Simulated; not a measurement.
## Ta2C: a ladder of calculations

Cell of run 1: a COD entry, ions relaxed with PBE at fixed cell.

```
CELL_PARAMETERS angstrom
3.10590 0.00000 0.00000
-1.55295 2.68979 0.00000
0.00000 0.00000 4.94640
ATOMIC_POSITIONS crystal
Ta 0.33333 0.66667 0.25352
Ta 0.66667 0.33333 0.74648
C 0.00000 0.00000 0.00000
```

Atom numbers follow the list; atoms alike are taken as one site, whose name carries the number of the first.

All runs are DFT with the program (plane waves and PAW, scalar-relativistic unless spin–orbit coupling is named, Γ-centred meshes, Fermi–Dirac smearing where given) in this cell.

Run 1: PBE, atoms relaxed; 420 eV, 17×17×10 k-points, smearing 0.05 eV.
Run 2: r2SCAN, at the relaxed atoms; 500 eV, 17×17×10 k-points, smearing 0.05 eV.
Run 3: PBE with spin–orbit coupling, at the relaxed atoms; 420 eV, 17×17×10 k-points, smearing 0.05 eV.
Run 4: LDA, at the relaxed atoms; 420 eV, 17×17×10 k-points, smearing 0.05 eV.
Run 5: PBEsol, at the relaxed atoms; 420 eV, 17×17×10 k-points, smearing 0.05 eV.

```
run   Ta V_zz (η)
  1  -8.42 (0.00)
  2             ?
  3  -8.69 (0.00)
  4  -8.49 (0.00)
  5  -8.36 (0.00)
```

V_zz in 10²¹ V/m²; 1 of the 2 sets of like atoms are followed.

Question: Estimate the row of run 2.

Answer: Ta: -8.17 (0.00). It lies nearest to run 5, from whose tensors on these sites it differs by 0.18 at most (largest principal value of the difference, on Ta). Taken one at a time, the functional (between the two that differ most) moves the tensors on these sites by up to 0.32 (largest principal value of the change, on Ta), spin–orbit coupling by 0.27 (Ta). Without a gap such differences can lie within the error of the k-mesh, so this order isn't firm.

With these PAW files V_zz is typically within 2 to 3 % of all-electron values, but misses above 10 % occur on Ta. In runs 1, 2, 3, 4, 5 there is no gap above 0.1 eV, so the gradients can move by 10 % or more with the k-mesh. In run 4 the atoms aren't at the calculated equilibrium (largest force 0.31 eV/Å). The cell isn't the equilibrium one in run 4 (calculated pressure -9 GPa), and the entry's cell may itself be off.

Run times: 5 timed runs behind this (inputs of 3 atoms) took 16 s to 2.1 min of wall time each (median 32 s), on one thread of Intel Xeon Platinum 8259CL (Skylake/Cascade Lake). Launch command: `dft run input.yaml --threads 1 --pin off --max-ram 3072MiB --backend cpu --events-out ev --progress --plain --runs-dir out`. The hosts were shared with other jobs. The program was a development build.
